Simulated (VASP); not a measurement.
Input of a VASP 6.6.1 run:

Contents of run.py:

```python
from ase.calculators.vasp import Vasp
from ase.optimize import BFGS
from ase.spacegroup import crystal

atoms = crystal(
    ['Nb', 'K', 'O'],
    basis=[[0.5, 0.5, 0.5], [0.0, 0.0, 0.0], [0.5, 0.5, 0.0]],
    spacegroup=221,
    setting=1,
    cellpar=[4.13388338, 4.13388338, 4.13388338, 90.0, 90.0, 90.0],
    primitive_cell=True,
)
calc = Vasp(
    directory='calc',
    xc='rpbe',
    pp='PBE',
    setups='minimal',
    prec='Accurate',
    encut=500,
    ediff=1e-06,
    ismear=0,
    sigma=0.05,
    lreal=False,
    lasph=True,
    nelm=60,
    algo='Normal',
    isif=2,
    lwave=True,
    lcharg=False,
    kpts=[7, 7, 7],
    gamma=True,
)
atoms.calc = calc
opt = BFGS(atoms, trajectory='relax.traj')
converged = opt.run(fmax=0.005, steps=40)
print('converged:', converged)

print('energy (eV):', atoms.get_potential_energy())
print('free energy (eV):', atoms.get_potential_energy(force_consistent=True))
print('forces (eV/A):')
print(atoms.get_forces())
print('stress (eV/A^3, Voigt):', atoms.get_stress())
print('Fermi level (eV):', calc.get_fermi_level())
print('cell (A, degrees):', atoms.cell.cellpar())
print('volume (A^3):', atoms.get_volume())
print('scaled positions:')
print(atoms.get_scaled_positions())
```

Potentials or basis: VASP PAW PBE potentials, release 64 (Nb_pv, K_pv, O).

The run is started by

```sh
$ python run.py
```

(1) Estimate the band gap on the k mesh.

Results:

(1) 1.38 eV, indirect (least direct gap 1.90 eV).

Caveat: the relaxation stopped at its first step, so nothing moved; the PAW data sets were made with another functional, which shifts forces and pressure a little; an odd mesh through Γ misses points on the zone boundary, where band edges often lie.

Timing: the RPBE relaxation behind this (5 atoms in its input) took 17 s on one MPI rank of Intel Xeon 6975P-C (Granite Rapids). The host was shared, so the time is rough.
